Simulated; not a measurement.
Crystal: GdZn.

```
CELL_PARAMETERS angstrom
3.61800 0.00000 0.00000
0.00000 3.61800 0.00000
0.00000 0.00000 3.61800
ATOMIC_POSITIONS crystal
Gd 0.00000 0.00000 0.00000
Zn 0.50000 0.50000 0.50000
```

Base run:

| Property | Result |
| --- | --- |
| Program | unnamed code |
| Functional | PBEsol |
| Potentials or basis | all-electron LAPW, scalar-relativistic |
| Cutoff | 197 eV |
| Density cutoff | 789 eV |
| Basis error allowed | 0.001 eV/atom |
| k mesh | 7 × 7 × 7 |
| Occupations | fermi-dirac, width 0.05 eV |
| Spin | collinear spin, ferromagnetic start |
| Starting moments | [7.0, 0.0] μB |

Its results: pressure -3.7 GPa; net moment 7.43 μB per cell; site moments Gd +7.22; Zn +0.04 μB.

Question: After a change of settings the same cell gave: pressure -3.7 GPa; net moment 7.58 μB per cell; site moments Gd +7.28; Zn +0.08 μB. Which change was it?
A. functional from PBEsol to LDA
B. functional from PBEsol to r2SCAN
C. potentials or basis from all-electron LAPW, scalar-relativistic to all-electron LAPW, non-relativistic
D. k mesh from 7 × 7 × 7 to 5 × 5 × 5

Answer: D.

Caveats: an open f shell can end in a state above the lowest; the k mesh is thin for a metal, which can move the energy by tens of meV per atom (some runs).

Not every run made on this cell is shown here.

Wall time of the runs with 2 atoms in the input: PBEsol single point, 17 s; LDA band structure, 25 s; r2SCAN band structure, 42 s; PBEsol band structure (4 runs), 37 to 54 s each. They ran on 2 threads of various Arm Neoverse and Intel Xeon processors. The times give a sense of scale, and aren't a controlled comparison. The hosts were shared with other jobs. The program was a development build.
